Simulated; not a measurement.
The cell is NaCNS (Pnma) from a database structure; cell and atoms were relaxed with r2SCAN. It is orthorhombic, Pnma (No. 62); a = 13.344 Å, b = 4.019 Å, c = 5.611 Å in the conventional setting, 18.81 Å³ an atom. Around Na lie 3 N at 2.42–2.54 Å and 3 S at 2.93–2.96 Å; around C lie 1 N at 1.18 Å and 1 S at 1.63 Å; around S lie 1 C at 1.63 Å and 3 Na at 2.93–2.96 Å; around N lie 1 C at 1.18 Å and 3 Na at 2.42–2.54 Å.

```xyz
16
Lattice="13.3441 0.0000 0.0000 0.0000 4.0189 0.0000 0.0000 0.0000 5.6108" Properties=species:S:1:pos:R:3 pbc="T T T"
Na   11.9478    1.0047    3.1351
Na    8.0682    3.0141    0.3298
Na    1.3962    3.0141    2.4756
Na    5.2758    1.0047    5.2810
C     1.5405    1.0047    4.9170
C     5.1315    3.0141    2.1116
C     8.2126    1.0047    3.4991
C    11.8035    3.0141    0.6937
S     2.4745    1.0047    0.6401
S    10.8696    3.0141    4.9706
S     4.1976    3.0141    3.4455
S     9.1465    1.0047    2.1653
N    12.4633    3.0141    1.6702
N     7.5528    1.0047    4.4756
N     0.8807    1.0047    3.9405
N     5.7913    3.0141    1.1351
```

The questions ask for values computed with a PAW code on this geometry. Spin-unpolarised throughout; all numbers are computed.

Q: Is there a gap with r2SCAN, and of what kind?

A: r2SCAN gives an indirect gap of 4.58 eV, from Γ–Z (0.15 of the way from Γ) to Γ–Z (0.95 of the way from Γ); the least direct gap is 4.69 eV at Γ–Z (0.90 of the way from Γ).

Q: What does HSE06 give for the gap (2×4×4 mesh)?

A: HSE06 gives an indirect gap of 5.34 eV, from Γ–Z (0.15 of the way from Γ) to Γ–Z (0.95 of the way from Γ); the least direct gap is 5.44 eV at Γ. A second conduction valley, at Y, lies only 39 meV higher, so their order isn't settled. The gap differs by +0.76 eV from r2SCAN's.

Q: Estimate the gap with PBE0 on 2×4×4.

A: PBE0 gives an indirect gap of 6.09 eV, from Γ–Z (0.15 of the way from Γ) to Γ–Z (0.95 of the way from Γ); the least direct gap is 6.18 eV at Γ. The gap differs by +1.51 eV from r2SCAN's.

Q: What are ε∞ and the Born charges with r2SCAN?

A: The electronic dielectric tensor ε∞ is 2.63, 2.28 and 3.08 along x, y and z. Born charges, averaged over directions: Na +1.18, C +0.74, S -0.73, N -1.20 e. The program notes that the ground state's band table doesn't vouch for all the bands that the response reads.

Where an edge lies off the special points, it is a point of the mesh or the k point where a search put PBE's edge or least direct gap, reused for the other functionals, whose own edges may lie a little apart.

The meshes of the hybrids are coarse, so their gaps aren't converged to the digits shown.

PBE's own run along the path (4.15 eV) came before the search for the edges and missed one, so it isn't listed.

Cost: 7 timed runs behind this (inputs of 16 atoms) took 21 s to 3.1 min of wall time each (median 74 s), on one NVIDIA H100 GPU, with 2 threads of AMD EPYC 7R13 (Zen 3). Among them: r2SCAN single point, 21 s; PBE band structure, 48 s; PBE relaxation, 50 s; r2SCAN relaxation, 74 s; HSE06 single point, 2.9 min; PBE0 single point, 3.1 min. Each time covers all that its run computed. The hosts were shared, so the times are rough. The program was a development build.
